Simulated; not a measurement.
# TiO: elastic constants from stress and strain

```yaml
crystal:
  lattice:
    - [0.00000, 2.14650, 2.14650]
    - [2.14650, 0.00000, 2.14650]
    - [2.14650, 2.14650, 0.00000]
  atoms:
    - { symbol: Ti, position: [0.00000, 0.00000, 0.00000] }
    - { symbol: O, position: [0.50000, 0.50000, 0.50000] }
```

Atom numbers follow the list: Ti1, O2.

The cell is COD entry 1536851, as deposited and not checked against the literature; nothing was relaxed.

Level of theory: DFT, PBE, all-electron LAPW, scalar-relativistic.

Numerical set-up: a Γ-centred 16×16×16 k mesh, Fermi–Dirac smearing of 0.08 eV, basis error target 0.5 meV/atom, no spin polarisation.

The unstrained cell is at -1.71 GPa. Large strains and very small stresses are left out. Each strain is applied once, with fractional coordinates held (clamped ions), and σ below is the change of stress, positive in tension. One finite strain gives stress–strain coefficients at this pressure with an error of the order of the strain times third-order constants, a few per cent for each per cent of strain. In a metal the k mesh adds noise of tens of per cent to soft shears.

With z strained by -1.5 % at fixed volume, the run gives σzz − σxx = -9.35 GPa and εzz − εxx = -0.0226. Which stiffness follows?

C11 − C12 = (σzz − σxx)/(εzz − εxx) = 414 GPa.

Scaling the volume by 0.9700 and 1.0300 gives 5.28 GPa and -7.63 GPa. Combine this with the best C11 − C12 to estimate C11 and C12.

B = −ΔP/Δln V = 215.1 GPa = (C11 + 2 C12)/3; with C11 − C12 = 414.1 GPa, C11 = B + (2/3)(C11 − C12) = 491 GPa and C12 = B − (C11 − C12)/3 = 77 GPa.

Timing: 4 timed runs behind this (inputs of 2 atoms) took 47 to 65 s of wall time each, on one thread of Arm Neoverse N1 (where recorded). Some hosts were shared, and the program was a development build.
